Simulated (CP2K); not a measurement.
InCo3N:

```xyz
5
Lattice="3.8271 0.0000 0.0000 0.0000 3.8271 0.0000 0.0000 0.0000 3.8271" Properties=species:S:1:pos:R:3 pbc="T T T"
In    0.0000    0.0000    0.0000
Co    0.0000    1.9136    1.9136
Co    1.9136    0.0000    1.9136
Co    1.9136    1.9136    0.0000
N     1.9136    1.9136    1.9136
```

The cell comes from a database or a generator and needn't be the stable form of this composition.

Base run:

| Property | Result |
| --- | --- |
| Program | CP2K 2026.2 |
| Functional | LDA |
| Potentials or basis | POTENTIAL_UZH In GTH-PBE-q13, Co GTH-PBE-q17, N GTH-PBE-q5; DZVP-MOLOPT-PBE-GTH basis |
| Density cutoff | 17007 eV |
| k mesh | 7 × 7 × 7 |
| Occupations | fermi-dirac, width 0.05 eV |
| Spin | collinear spin, ferromagnetic start |
| Starting moments | [0.0, 2.0, 2.0, 2.0, 0.0] μB |

Its results: pressure -9.4 GPa; site moments In -0.14; Co +0.93; N +0.09 μB.

The run is repeated on the same cell with these changes: functional from LDA to PBE. What comes out?

Pressure 5.7 GPa; site moments In -0.17; Co +1.01; N +0.12 μB.

PBE binds less tightly than LDA, so the same cell stands under more pressure.

Caveats: the basis of atomic orbitals isn't converged, which shifts pressures, moduli and gaps; the potentials were made for another functional, which shifts forces and pressure (some runs).

Wall times with 5 atoms in the input: LDA band structure, 4 min; PBE single point, 4.5 min. They ran on one thread of Arm Neoverse V1. Launch command of the longer: `OMP_NUM_THREADS=1 cp2k.psmp -i inco3n_scf.inp -o inco3n_scf.out`. Each time covers all that its run computed. The hosts were shared with other jobs, which can slow a run.
